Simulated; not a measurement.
**Ga: relaxation by PAW and LAPW**

Where does Ga settle (cell and atoms relaxed from the given volume), by PAW and LAPW? Both runs start alike, so that frozen cores can be judged against all electrons.

Method: DFT r²SCAN, scalar-relativistic.

## (1) The system as given

The structure is monoclinic, space group C2/c (No. 15). Conventional cell: a = 2.766 Å, b = 8.053 Å, c = 3.332 Å, α = 90.00°, β = 92.02°, γ = 90.00°. Ga (site symmetry 2) is surrounded by 8 Ga at 2.69 to 2.92 Å.

Structure file:

```
Ga
1.0
     1.38300   -4.02650    0.00000
     1.38300    4.02650    0.00000
    -0.11745    0.00000    3.32993
Ga
2
Cartesian
  1.3536 -2.9716 0.8325
  1.2949 2.9716 2.4974
```

The cell comes from a crystallographic database entry that wasn't checked; take it as a given geometry, which may be far from equilibrium.

Atoms are numbered in the order of the input: Ga1, Ga2.

## (2) Frozen-core PAW

Contents of input.yaml:

```yaml
crystal:
  lattice:
    - [1.383, -4.0265, 0.0]
    - [1.383, 4.0265, 0.0]
    - [-0.1174474948, 0.0, 3.3299294416]
  atoms:
    - { symbol: Ga, position: [0.869, 0.131, 0.25] }
    - { symbol: Ga, position: [0.131, 0.869, 0.75] }
kpoints:
  mp_grid: { grid: [13, 13, 10] }
scf:
  occupations: { method: fermi_dirac, width: 0.05 }
hamiltonian:
  xc: r2scan
  pseudopotentials: { kind: paw }
output:
  forces: true
  stress: true
  efg: { contact_densities: true }
  write_density: true
  write_potential: true
  elf: true
  volumetric_format: npy
relax:
  f_tol: 0.005
  max_steps: 80
  cell: {}
```

Started as:

```console
> dft run input.yaml --threads 1 --pin off --max-ram 2048MiB --backend cpu --events-out ev --progress --plain --runs-dir out
```

What it wrote (excerpt; [...] marks lines left out):

```text
[...]
Pseudopotentials: kind: paw
Pseudopotential: Ga, paw, valence charge 13, recommended cutoff 500 eV (meta_gga)
Functional definition: r2SCAN
[...]
Crystal: 2 atoms, lattice volume = 37.086 Å³
Basis set: ecut = 500 eV, 923 PW (Γ), exchange–correlation on 128×128×100 points (64 copies of the dense FFT grid, shifted against one another)
Bands: 17, of which v1, the nominal top of the filled ones, is band 13 counted from 1 (12 counted from 0)
Symmetry: 4 space group operations
Space group: C2/c (ITA 15), of the structure as read, at distance tolerance 3.3e-5 Å
k-points: 462 of 1690
[...]
SCF iter   1: F=—  HF=-7580.351541 eV  |F-HF|=—  |Δ(HF+E_count)|=         —  Δρ=1.11e-2  dr2=1.89e-2  dr2_τ=1.38e-3  ethr=1.77e-3  ⟨swp⟩=5.2  Hψ=37070  notcnv=0
[...]
relax step   1: F+E_penalty+E_count = -7580.36843282 eV  Δ(F+E_penalty+E_count) = +0.000e0 eV  max|allowed force component| = 2.012e-1 eV/Å  Δτ_max = 0.0000 Å  P = -1.298 GPa  Ω = 37.086 Å³  (7 SCF iters, dr2 threshold 1.00e-7 eV, accepted)
[...]
relax step   3: F+E_penalty+E_count = -7580.37788851 eV  Δ(F+E_penalty+E_count) = -6.003e-4 eV  max|allowed force component| = 6.675e-4 eV/Å  Δτ_max = 0.0038 Å  P = +0.006 GPa  Ω = 36.300 Å³  energy of the carried Pulay correction = +3.236e-4 eV  (5 SCF iters, dr2 threshold 2.00e-7 eV, accepted)
[...]
relax step   4: F+E_penalty+E_count = -7580.37803174 eV  Δ(F+E_penalty+E_count) = -1.432e-4 eV  max|allowed force component| = 2.585e-3 eV/Å  Δτ_max = 0.0010 Å  P = -0.021 GPa  Ω = 36.322 Å³  energy of the carried Pulay correction = +3.145e-4 eV  (4 SCF iters, dr2 threshold 1.00e-7 eV, accepted)
[...]
SCF iter   2: F=—  HF=-7580.378164 eV  |F-HF|=—  |Δ(HF+E_count)|=   2.84e-4  Δρ=1.54e-4  dr2=5.73e-6  dr2_τ=3.68e-8  ethr=1.11e-7  ⟨swp⟩=2.0  Hψ=13578  notcnv=0
```

## (3) The log goes on: cell and atoms relaxed from 1.0 times the given volume

The log, continued:

```text
SCF iter   3: F=—  HF=-7580.378167 eV  |F-HF|=—  |Δ(HF+E_count)|=   3.74e-6  Δρ=6.90e-5  dr2=1.43e-6  dr2_τ=1.42e-8  ethr=2.20e-8  ⟨swp⟩=2.0  Hψ=9246  notcnv=0
SCF iter   4: F=—  HF=-7580.378168 eV  |F-HF|=—  |Δ(HF+E_count)|=   8.90e-7  Δρ=1.71e-5  dr2=8.86e-8  dr2_τ=4.74e-10  ethr=5.50e-9  ⟨swp⟩=2.0  Hψ=9247  notcnv=0
SCF iter   5: F=-7580.378168 eV  HF=-7580.378168 eV  |F-HF|=2.58e-9  |Δ(HF+E_count)|=   4.57e-8  Δρ=8.97e-6  dr2=2.86e-8  dr2_τ=2.08e-10  ethr=1.30e-10  ⟨swp⟩=7.2  Hψ=46052  notcnv=0
SCF 5 converged in 5 iterations: F = -7580.378168 eV  dr2 = 2.86e-8
relax step   5: F+E_penalty+E_count = -7580.37816844 eV  Δ(F+E_penalty+E_count) = -1.367e-4 eV  max|allowed force component| = 1.172e-3 eV/Å  Δτ_max = 0.0004 Å  P = -0.003 GPa  Ω = 36.311 Å³  energy of the carried Pulay correction = +3.188e-4 eV  (5 SCF iters, dr2 threshold 3.39e-8 eV, accepted)
iter 1 solved again at ethr=2.26e-8 eV; its pass at ethr=3.10e-3 eV (dr2=5.88e-6 eV) is discarded
SCF iter   1: F=—  HF=-7580.378143 eV  |F-HF|=—  |Δ(HF+E_count)|=         —  Δρ=1.33e-4  dr2=5.87e-6  dr2_τ=1.28e-5  ethr=2.26e-8  ⟨swp⟩=3.0  Hψ=49026  notcnv=0
preconditioner: auto → Kerker (q_TF=auto, 2.581 Å⁻¹)  [metal: Δε(μ)=0.012 eV  Ē_g=18.093 eV  σ=0.050 eV  W_gap=0.06  n_scr=12 (ndim 8)  ℏωp=31.4 eV  f_vac=0.000  D(μ)=0.62/eV (n_scr^D=2)]
SCF iter   2: F=—  HF=-7580.378188 eV  |F-HF|=—  |Δ(HF+E_count)|=   4.54e-5  Δρ=6.70e-5  dr2=1.14e-6  dr2_τ=6.74e-9  ethr=2.26e-8  ⟨swp⟩=2.1  Hψ=13297  notcnv=0
SCF iter   3: F=—  HF=-7580.378189 eV  |F-HF|=—  |Δ(HF+E_count)|=   5.70e-7  Δρ=2.93e-5  dr2=2.71e-7  dr2_τ=2.67e-9  ethr=4.40e-9  ⟨swp⟩=2.0  Hψ=9247  notcnv=0
SCF iter   4: F=—  HF=-7580.378189 eV  |F-HF|=—  |Δ(HF+E_count)|=   1.39e-7  Δρ=8.51e-6  dr2=2.02e-8  dr2_τ=1.49e-10  ethr=1.04e-9  ⟨swp⟩=2.6  Hψ=12007  notcnv=0
SCF iter   5: F=-7580.378189 eV  HF=-7580.378189 eV  |F-HF|=4.11e-9  |Δ(HF+E_count)|=   3.31e-9  Δρ=5.78e-6  dr2=1.01e-8  dr2_τ=6.49e-11  ethr=4.08e-11  ⟨swp⟩=7.0  Hψ=45488  notcnv=0
SCF 6 converged in 5 iterations: F = -7580.378189 eV  dr2 = 1.01e-8
relax step   6: F+E_penalty+E_count = -7580.37818878 eV  Δ(F+E_penalty+E_count) = -2.035e-5 eV  max|allowed force component| = 1.054e-3 eV/Å  Δτ_max = 0.0003 Å  P = -0.009 GPa  Ω = 36.311 Å³  energy of the carried Pulay correction = +3.190e-4 eV  (5 SCF iters, dr2 threshold 1.06e-8 eV, accepted)
Initial wavefunctions: pseudopotential atomic-orbital guess (no wavefunctions were taken with the density)
iter 1 solved again at ethr=5.31e-8 eV; its pass at ethr=3.10e-3 eV (dr2=1.38e-5 eV) is discarded
SCF iter   1: F=—  HF=-7580.377899 eV  |F-HF|=—  |Δ(HF+E_count)|=         —  Δρ=8.29e-5  dr2=2.19e-7  dr2_τ=2.80e-7  ethr=5.31e-8  ⟨swp⟩=2.8  Hψ=54652  notcnv=0
preconditioner: auto → Kerker (q_TF=auto, 2.581 Å⁻¹)  [metal: Δε(μ)=0.011 eV  Ē_g=18.093 eV  σ=0.050 eV  W_gap=0.05  n_scr=12 (ndim 8)  ℏωp=31.4 eV  f_vac=0.000  D(μ)=0.62/eV (n_scr^D=2)]
SCF iter   2: F=—  HF=-7580.377914 eV  |F-HF|=—  |Δ(HF+E_count)|=   1.49e-5  Δρ=4.73e-5  dr2=1.43e-7  dr2_τ=7.85e-8  ethr=8.42e-10  ⟨swp⟩=2.0  Hψ=13870  notcnv=0
SCF iter   3: F=—  HF=-7580.377919 eV  |F-HF|=—  |Δ(HF+E_count)|=   5.48e-6  Δρ=9.36e-6  dr2=6.50e-9  dr2_τ=3.27e-9  ethr=5.51e-10  ⟨swp⟩=2.2  Hψ=13656  notcnv=0
SCF iter   4: F=—  HF=-7580.377919 eV  |F-HF|=—  |Δ(HF+E_count)|=   1.89e-7  Δρ=2.62e-6  dr2=1.33e-9  dr2_τ=1.74e-10  ethr=2.50e-11  ⟨swp⟩=2.0  Hψ=13885  notcnv=0
SCF iter   5: F=—  HF=-7580.377919 eV  |F-HF|=—  |Δ(HF+E_count)|=   1.36e-8  Δρ=1.04e-6  dr2=1.58e-10  dr2_τ=1.73e-12  ethr=5.10e-12  ⟨swp⟩=2.0  Hψ=13870  notcnv=0
SCF iter   6: F=-7580.377919 eV  HF=-7580.377919 eV  |F-HF|=4.18e-11  |Δ(HF+E_count)|=  6.18e-11  Δρ=2.27e-7  dr2=1.80e-11  dr2_τ=6.42e-13  ethr=1.00e-12  ⟨swp⟩=4.2  Hψ=36793  notcnv=0
SCF 7 converged in 6 iterations: F = -7580.377919 eV  dr2 = 1.80e-11
relax step   7: F+E_penalty+E_count = -7580.37791936 eV  Δ(F+E_penalty+E_count) = +2.694e-4 eV  max|allowed force component| = 1.078e-3 eV/Å  Δτ_max = 0.0000 Å  P = -0.018 GPa  Ω = 36.311 Å³  stress off target by 3.50e-2 GPa  SCF on the basis re-selected at this cell (its energy is not comparable with the rows above)  (6 SCF iters)
basis re-selected at this cell: Δ(F+E_penalty+E_count) = +2.694e-4 eV, ΔP = -0.008 GPa vs the last step (what re-selecting the basis moved, of the pressure what is left beyond the Pulay correction that the steps carried, after the strain that the cell walked since its last selection, with what the two solves' SCF thresholds leave and, on support functions, any second-order correction that the steps lacked; it is no measure of the basis error at this ecutwfc). This SCF's stress stands 3.50e-2 GPa from its target on what of the cell is left free (relax.cell.stress_tol is 5.00e-2 GPa) and its largest allowed force component is 1.08e-3 eV/Å (relax.f_tol is 5.00e-3 eV/Å): within both
SCF converged after 6 iterations
Free energy (F): -7580.377919 eV
Harris-Foulkes:  -7580.377919 eV  (|F-HF|=4.18e-11)
Internal energy: -7580.372787 eV  (E = F + TS)
E sigma→0 (E₀):  -7580.375353 eV
Entropy (-TS):   -0.005132 eV (-2.566 meV/atom)
Fermi energy:    10.109126 eV
--- Per-component energies (eV) ---
  E_band       = -75.685713
  E_kinetic    = 229.430987
  E_local      = -3565.759998  (includes V_loc(G=0)·N_el)
  E_nonlocal   = 848.942248
  E_hartree    = 1682.179598
  E_xc         = -125.255576
  E_vxc        = -120.096531  (∫ρ·V_xc dr)
  E_paw        = -4001.573825  (= ΣΔE_a)
  E_vpaw       = -839.195421  (= ΣTr[D̂ρ^β])
  E_aug_tail   = -0.000084  (compensation charges beyond the density's cutoff)
  E_vtau       = 6.633700  (kinetic-family band-sum trace: ∫τ·v_τ [+ j·A + Jᵃ·Aᵃ] dr)
  E_ewald      = -2647.029997
  E_core_change = -1.306140  (= ΣΔE_core)
  E_smearing   = -0.005132  (= −TS)
  E_closure    = 0.000000  (closes the sum)
  Σ components = -7580.377919   (vs F -7580.377919, Δ=0.00e0)
--- Forces (eV/Å), atoms counted from 1 ---
  atom   1  Ga     0.00000000     0.00107841     0.00000000
  atom   2  Ga     0.00000000    -0.00107841     0.00000000
  max |Σ_I F_I| component: 0.00e0 eV/Å
--- Stress (GPa, compression-positive) ---
       -0.007974       0.000000       0.017530
        0.000000      -0.021156       0.000000
        0.017530       0.000000      -0.023699
  P = ⅓ Tr σ = -0.0176 GPa (-0.176 kbar)
--- PAW observables at the nuclei: V_zz in 10²¹ V/m², potentials from the cell's mean, atoms counted from 1 ---
  atom   1  Ga V_zz =    +3.212939   η = 0.3972   by run symmetry: allowed
            electrostatic potential = -4134.062043 V   contact ρ = 187267.493591 e/Å³
  atom   2  Ga V_zz =    +3.212939   η = 0.3972   by run symmetry: allowed
            electrostatic potential = -4134.062043 V   contact ρ = 187267.493591 e/Å³
--- Band table (eV; the first three rows and the last of 462) ---
  k-point 0: bands = ["-5.6350", "-5.6326", "-5.5660", "-5.5650", "-5.2753", "-5.2698", "-5.2198", "-5.2169", "-5.2068", "-5.0654", "-1.8872", "7.8776", "8.7962", "11.6528", "15.8565", "20.1529", "21.1815"]
  k-point 1: bands = ["-5.6477", "-5.6126", "-5.5656", "-5.5461", "-5.2953", "-5.2894", "-5.2106", "-5.2015", "-5.1994", "-5.0826", "-1.7409", "8.0497", "8.4620", "10.8665", "17.3595", "20.0470", "20.0850"]
  k-point 2: bands = ["-5.6581", "-5.5693", "-5.5686", "-5.5016", "-5.3275", "-5.3215", "-5.2250", "-5.1735", "-5.1727", "-5.1283", "-1.3004", "7.0627", "8.5600", "10.5234", "17.7811", "18.0981", "20.2634"]
  k-point 461: bands = ["-5.5689", "-5.5689", "-5.5064", "-5.5064", "-5.2988", "-5.2988", "-5.2522", "-5.2522", "-5.2102", "-5.2102", "3.6553", "3.6553", "5.5480", "5.5480", "21.6205", "21.6205", "22.8064"]
--- Relaxed structure (6 steps of the walk, 6 accepted, 1 SCFs on fresh bases) ---
  F+E_penalty+E_count = -7580.37791936 eV   max|allowed force component| = 1.078e-3 eV/Å   (the final SCF, on the basis selected at the relaxed cell)
  cell:  # Å, volume = 36.3107 Å³
    - [1.3794107364355832, -3.965558069640779, 0.022081479985396054]
    - [1.3794107364355832, 3.965558069640779, 0.022081479985396082]
    - [-0.06397582427846046, 1.099351522279637e-17, 3.3179692607708198]
  atoms:
    - { symbol: Ga, position: [0.8658095813170497, 0.13419041868295045, 0.24999999999999997] }
    - { symbol: Ga, position: [0.13419041868295048, 0.8658095813170495, 0.7499999999999999] }
```

Wall time 3.5 min (1 thread of AMD EPYC 7R43 (Zen 3), shared host); peak memory 0.78 GiB.

Relaxation path:

| step | energy from step 1 (eV/cell) | largest force component (eV/Å) | pressure (GPa) | volume (Å³) |
| --- | --- | --- | --- | --- |
| 1 | 0.0000 | 0.2012 | -1.30 | 37.09 |
| 2 | -0.0089 | 0.0429 | 0.48 | 36.03 |
| 3 | -0.0095 | 0.0007 | 0.01 | 36.30 |
| 4 | -0.0096 | 0.0026 | -0.02 | 36.32 |
| 5 | -0.0097 | 0.0012 | 0.00 | 36.31 |
| 6 | -0.0098 | 0.0011 | -0.01 | 36.31 |
| 7 | -0.0095 | 0.0011 | -0.02 | 36.31 |

Step 1 is the start. Step 7 repeats the geometry before on a plane-wave basis chosen anew for that cell, so the energy can jump there without any move; the table keeps such jumps.

| input's cell | before | after | change |
| --- | --- | --- | --- |
| a (Å) | 4.257 | 4.199 | -1.4 % |
| b (Å) | 4.257 | 4.199 | -1.4 % |
| c (Å) | 3.332 | 3.319 | -0.4 % |
| α (°) | 90.66 | 90.06 | -0.59° |
| β (°) | 90.66 | 90.06 | -0.59° |
| γ (°) | 142.09 | 141.64 | -0.45° |
| volume (Å³/atom) | 18.54 | 18.16 | -2.1 % |

The largest move, 0.03 Å, apart from the change of the cell, is shared by several atoms, Ga1 among them.

The fields are shown in the conventional cell of this run's space group, carried over from its grid by interpolation.

Density in a lattice plane of the grid's cell (edges 7.93 and 3.32 Å, at 0.000 of the third edge), which holds Ga.

Values in e/Å³, 6 rows by 12 columns:
```
 0.31  0.16  0.14  0.17  0.22  0.18  0.09  0.06  0.10  0.35 12.77  5.84
 0.31  0.16  0.14  0.17  0.22  0.18  0.09  0.06  0.10  0.35 12.89  5.89
 0.27  0.43  0.49  0.22  0.15  0.11  0.08  0.11  0.15  0.22  0.49  0.43
 0.31  5.89 12.89  0.35  0.10  0.06  0.09  0.18  0.22  0.17  0.14  0.16
 0.31  5.84 12.77  0.35  0.10  0.06  0.09  0.18  0.22  0.17  0.14  0.16
 0.27  0.44  0.50  0.22  0.15  0.11  0.08  0.11  0.15  0.22  0.50  0.44
```
Columns run along the first of these edges and rows up along the second, over one cell in 12 and 6 even steps from the bottom left corner. Atoms in the plane (fractional): Ga at (0.13, 0.25), Ga at (0.87, 0.75).

ELF in the same plane.

Ten even steps from '0' (0.04) to '9' (0.54):
```
786446788864101135430025
685335799875200024411604
786445788864101135430025
974444676532123567644447
752003453110146888754468
640611442000257899753358
752003453110146888764468
974444676532123567644447
```
Columns run along the first of these edges and rows up along the second, over one cell in 24 and 8 even steps from the bottom left corner. Atoms in the plane (fractional): Ga at (0.13, 0.25), Ga at (0.87, 0.75).

Both are smooth fields of the valence electrons: close to the nuclei they are not physical.

Outside the cores ELF peaks at 0.54 on the Ga–Ga line, 1.3 Å from Ga.

## (4) Full-potential LAPW

Changes to input.yaml since step 2:

```diff
@@ -14,3 +14,3 @@
   xc: r2scan
-  pseudopotentials: { kind: paw }
+  pseudopotentials: { kind: all_electron, lapw: { basis_error: 0.001 } }
 output:
@@ -18,7 +18,2 @@
   stress: true
-  efg: { contact_densities: true }
-  write_density: true
-  write_potential: true
-  elf: true
-  volumetric_format: npy
 relax:
```

Started as:

```console
> dft run input.yaml --threads 1 --pin off --max-ram 2048MiB --backend cpu --events-out ev --progress --plain --runs-dir out
```

What it wrote (excerpt; [...] marks lines left out):

```text
[...]
LAPW: plane waves up to 8.509 Å⁻¹, error target 1.0e-3 eV per atom; small_component_spin mean_spin; Ga in spheres of 1.304 Å, 21 of its electrons in bands, Dirac shells []
[...]
Pseudopotentials: kind: all_electron
Pseudopotential: Ga, LAPW, valence charge 21, Koelling and Harmon's equation, gaussian nucleus
[... 1 set-up line as earlier in the session ...]
[...]
Crystal: 2 atoms, lattice volume = 37.086 Å³
Basis set: ecut = 275.85700595910333 eV, 381 PW (Γ), FFT grids on a1+a2, a2, a3, exchange–correlation at level 3
Bands: 26, of which v1, the nominal top of the filled ones, is band 21 counted from 1 (20 counted from 0)
[... 2 set-up lines as earlier in the session ...]
k-points: 462 of 1690
[...]
SCF iter   1: F=—  HF=-105817.468100 eV  |F-HF|=—  |Δ(HF+E_count)|=         —  Δρ=1.32e-2  dr2=4.17e-2  dr2_τ=5.16e-3  ethr=9.89e-5  ⟨swp⟩=3.0  Hψ=79268  notcnv=0
[...]
the basis was enlarged: its passes take 123.7 KiB over the memory plan, 1 of 1 planned eigensolver slots
[...]
relax step   1: F+E_penalty+E_count = -105817.55272332 eV  Δ(F+E_penalty+E_count) = +0.000e0 eV  max|allowed force component| = 1.998e-1 eV/Å  Δτ_max = 0.0000 Å  P = -1.300 GPa  Ω = 37.086 Å³  (9 SCF iters, accepted)
[...]
relax step   2: F+E_penalty+E_count = -105817.56112966 eV  Δ(F+E_penalty+E_count) = -8.406e-3 eV  max|allowed force component| = 4.270e-2 eV/Å  Δτ_max = 0.0281 Å  P = +0.461 GPa  Ω = 36.030 Å³  (7 SCF iters, accepted)
[...]
relax step   3: F+E_penalty+E_count = -105817.56181603 eV  Δ(F+E_penalty+E_count) = -6.864e-4 eV  max|allowed force component| = 4.481e-4 eV/Å  Δτ_max = 0.0038 Å  P = +0.008 GPa  Ω = 36.292 Å³  (5 SCF iters, accepted)
[...]
SCF iter   3: F=—  HF=-105817.561972 eV  |F-HF|=—  |Δ(HF+E_count)|=   1.10e-6  Δρ=2.68e-5  dr2=3.86e-7  dr2_τ=1.16e-6  ethr=9.19e-10  ⟨swp⟩=2.0  Hψ=59150  notcnv=0
```

## (5) More of the same log: cell and atoms relaxed from 1.0 times the given volume, LAPW in place of PAW files

Output, continued (excerpt; [...] marks lines left out):

```text
SCF iter   4: F=—  HF=-105817.561972 eV  |F-HF|=—  |Δ(HF+E_count)|=   5.49e-8  Δρ=1.07e-5  dr2=6.71e-8  dr2_τ=9.77e-7  ethr=9.19e-10  ⟨swp⟩=2.0  Hψ=33789  notcnv=0
[...]
relax step   4: F+E_penalty+E_count = -105817.56197201 eV  Δ(F+E_penalty+E_count) = -1.560e-4 eV  max|allowed force component| = 2.529e-3 eV/Å  Δτ_max = 0.0010 Å  P = -0.023 GPa  Ω = 36.316 Å³  (5 SCF iters, accepted)
[...]
relax step   6: F+E_penalty+E_count = -105817.56213981 eV  Δ(F+E_penalty+E_count) = -2.255e-5 eV  max|allowed force component| = 7.296e-4 eV/Å  Δτ_max = 0.0002 Å  P = -0.004 GPa  Ω = 36.300 Å³  (3 SCF iters, accepted)
[...]
Fermi energy:    12.242803 eV
[...]
--- Forces (eV/Å), atoms counted from 1 ---
  atom   1  Ga    -0.00000000     0.00072606    -0.00000000
  atom   2  Ga     0.00000000    -0.00072606     0.00000000
[...]
--- Stress (GPa, compression-positive) ---
        0.007153       0.000000       0.015184
        0.000000      -0.000678      -0.000000
        0.015184      -0.000000      -0.019322
  P = ⅓ Tr σ = -0.0043 GPa (-0.043 kbar)
--- Relaxed structure (6 steps of the walk, 6 accepted, 1 SCFs on fresh bases) ---
  F+E_penalty+E_count = -105817.56215219 eV   max|allowed force component| = 7.261e-4 eV/Å   (the final SCF, on the basis selected at the relaxed cell)
  cell:  # Å, volume = 36.3004 Å³
    - [1.379229913551524, -3.9650598348615014, 0.022507487761378835]
    - [1.379229913551524, 3.9650598348615014, 0.022507487761378862]
    - [-0.06293474471929136, 1.1083393433057083e-17, 3.317880319283789]
  atoms:
    - { symbol: Ga, position: [0.8658225690803586, 0.13417743091964124, 0.25] }
    - { symbol: Ga, position: [0.13417743091964127, 0.8658225690803586, 0.75] }
```

It took 7.8 min on 1 thread of AMD EPYC 7R43 (Zen 3), shared host; peak memory 1.1 GiB.

Step by step:

| step | energy from step 1 (eV/cell) | largest force component (eV/Å) | pressure (GPa) | volume (Å³) |
| --- | --- | --- | --- | --- |
| 1 | 0.0000 | 0.1998 | -1.30 | 37.09 |
| 2 | -0.0084 | 0.0427 | 0.46 | 36.03 |
| 3 | -0.0091 | 0.0004 | 0.01 | 36.29 |
| 4 | -0.0092 | 0.0025 | -0.02 | 36.32 |
| 5 | -0.0094 | 0.0014 | 0.00 | 36.30 |
| 6 | -0.0094 | 0.0007 | 0.00 | 36.30 |
| 7 | -0.0094 | 0.0007 | 0.00 | 36.30 |

Step 1 is the start. Step 7 repeats the geometry before on a plane-wave basis chosen anew for that cell, so the energy can jump there without any move; the table keeps such jumps.

| input's cell | before | after | change |
| --- | --- | --- | --- |
| a (Å) | 4.257 | 4.198 | -1.4 % |
| b (Å) | 4.257 | 4.198 | -1.4 % |
| c (Å) | 3.332 | 3.318 | -0.4 % |
| α (°) | 90.66 | 90.05 | -0.61° |
| β (°) | 90.66 | 90.05 | -0.61° |
| γ (°) | 142.09 | 141.64 | -0.45° |
| volume (Å³/atom) | 18.54 | 18.15 | -2.1 % |

The largest move, 0.03 Å, apart from the change of the cell, is shared by several atoms, Ga1 among them.

## (6) Results

| quantity | value |
| --- | --- |
| PAW: cell | a = 4.199 Å, b = 4.199 Å, c = 3.319 Å, α = 90.06°, β = 90.06°, γ = 141.64° |
| PAW: volume | 18.155 Å³/atom |
| PAW: energy gained | 4.9 meV/atom |
| PAW: accepted moves | 5 |
| PAW: space group | C2/c → C2/c |
| LAPW: cell | a = 4.198 Å, b = 4.198 Å, c = 3.318 Å, α = 90.05°, β = 90.05°, γ = 141.64° |
| LAPW: volume | 18.150 Å³/atom |
| LAPW: energy gained | 4.7 meV/atom |
| LAPW: accepted moves | 5 |
| LAPW: space group | C2/c → C2/c |

In words: By PAW the volume changes by -2.1 % in 5 moves, and the energy falls by 4.9 meV/atom. PAW's final volume lies +0.03 % from LAPW's, and its energy gain differs from LAPW's by +0.2 meV/atom. LAPW took about 2.2 times as long as PAW (7.8 min against 3.5 min, on a shared host and with the outputs that each input asks for).
